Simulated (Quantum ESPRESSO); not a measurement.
**ZrSiS under changes of volume**

One of the cells (16.862 Å³/atom); the others are scaled copies at fixed shape and fractional positions:

```
CELL_PARAMETERS angstrom
3.54400 0.00000 0.00000
0.00000 3.54400 0.00000
0.00000 0.00000 8.05500
ATOMIC_POSITIONS crystal
Zr 0.50000 0.00000 0.72750
Zr 0.00000 0.50000 0.27250
S 0.50000 0.00000 0.37800
S 0.00000 0.50000 0.62200
Si 0.50000 0.50000 0.00000
Si 0.00000 0.00000 0.00000
```

```yaml
Program: Quantum ESPRESSO 7.5
Functional: PBEsol
Potentials_or_basis: GBRV 1.5 PBEsol
Cutoff: 612 eV
Density_cutoff: 4898 eV
k_mesh: 8 × 8 × 4
Occupations: fermi-dirac, width 0.05 eV
Spin: no spin polarisation
```

```csv
volume (Å³/atom),energy over the lowest point (meV/atom),pressure (GPa)
15.850,?,?
16.187,3.82,3.4
16.524,0.00,0.3
16.862,2.43,-2.5
17.199,10.49,-5.1
17.536,23.59,-7.3
17.873,41.23,-9.4
```

Q: What does the run at 15.850 Å³/atom give?

A: Energy over the lowest point 14.60 meV/atom; pressure 6.9 GPa.

Worked out: A Birch-Murnaghan fit of order 3 (a polynomial in V^(-2/3)) to the other rows has its minimum at 16.56 Å³/atom with B0 = V·E''(V) = 144 GPa and B' = 4.2 at fixed shape and positions, which overstates the stiffness. It gives 14.60 meV/atom at 15.850 Å³/atom, against the run's 14.60, and -dE/dV = 6.9 GPa, against 6.9.

Energies are extrapolated to zero smearing.

Time and hardware: 7 timed runs behind this (PBEsol single point; inputs of 6 atoms) took 36 to 45 s of wall time each (median 40 s), on 2 MPI ranks of Intel Xeon 6975P-C (Granite Rapids). Launch command: `OMP_NUM_THREADS=1 mpirun -n 2 pw.x -nk 2 -in pw.in > pw.out`. The hosts were shared with other jobs, which can slow a run.
